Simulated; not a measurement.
# BiTeBr: the effect of functional

Crystal: BiTeBr.

```
CELL_PARAMETERS angstrom
4.28070 0.00000 0.00000
-2.14035 3.70720 0.00000
0.00000 0.00000 6.76208
ATOMIC_POSITIONS crystal
Bi 0.00000 0.00000 0.00615
Te 0.33333 0.66667 0.26093
Br 0.66667 0.33333 0.73292
```

The cell is a database's computed one.

The cell isn't the ideal one: volume scaled by 0.98.

Alike in all runs:

| Quantity | Value |
| --- | --- |
| Program | unnamed code |
| Task | single point |
| Potentials or basis | all-electron LAPW, scalar-relativistic |
| Cutoff | 197 eV (chosen from the basis error) |
| Basis error allowed | 0.002 eV/atom |
| k mesh | 7 × 7 × 4 |
| Occupations | fermi-dirac, width 0.05 eV |
| Spin | no spin polarisation |

| functional | gap on the mesh (eV) | pressure (GPa) | largest force (eV/Å) |
| --- | --- | --- | --- |
| LDA | ? | ? | ? |
| PBEsol | 1.22 | -0.3 | 0.11 |
| r2SCAN | 1.58 | 1.0 | 0.14 |

Task: What does the run with functional LDA give?

Result: gap on the mesh 1.15 eV; pressure -1.5 GPa; largest force 0.08 eV/Å.

Caveats: spin-orbit coupling is left out, which as a rule narrows the gap of such compounds by several tenths of an eV; an odd mesh through Γ misses points on the zone boundary, where band edges often lie; this functional lacks dispersion, which binds the layers, so the pressure and a relaxed spacing across them are unreliable (some runs).

Wall times with 3 atoms in the input: LDA single point, 26 s; PBEsol single point, 28 s; r2SCAN single point, 29 s. They ran on 2 threads of AMD EPYC 7R43 (Zen 3). Launch command: `dft run input.yaml --threads 2 --pin off --max-ram 6144MiB --backend cpu --events-out ev --progress --plain --runs-dir out`. Each time covers all that its run computed. The hosts were shared, so the times are rough. The program was a development build.
